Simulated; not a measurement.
Take a crystal in which Hg has been replaced by Zn on all its sites, with the cell rescaled by a rough guess (in some cases also distorted within its space group) and nothing relaxed:

```cif
data_structure
_symmetry_space_group_name_H-M 'P 1'
_symmetry_Int_Tables_number 1
_cell_length_a 3.5148
_cell_length_b 3.5148
_cell_length_c 3.5148
_cell_angle_alpha 90.000
_cell_angle_beta 90.000
_cell_angle_gamma 90.000
_cell_volume 43.42
loop_
_atom_site_label
_atom_site_type_symbol
_atom_site_fract_x
_atom_site_fract_y
_atom_site_fract_z
_atom_site_occupancy
Y1 Y 0.50000 0.50000 0.50000 1
Zn1 Zn 0.00000 0.00000 0.00000 1
```

Computed with DFT PBE, scalar-relativistic, plane waves, PAW.

Cutoff 420 eV; k points 12×12×12 on the computed 2-atom cell (Γ-centred); Gaussian smearing, width 0.10 eV; no spin polarisation.

Q: What pressure does the cell carry?

A: The pressure is 3.6 GPa (positive in compression), so the cell would expand.

Q: Is it a metal on this mesh?

A: Yes, a band crosses the Fermi level.

Q: What is its energy against the elements in their standard states?

A: -0.354 eV/atom at this unrelaxed geometry, with the elements in the same functional.

Cost: 3 timed runs behind this (inputs of 2 atoms) took 3.6 to 10 s of wall time each, on one thread (processor not recorded). Of these: PBE single point, 3.6 s. The program was a development build.
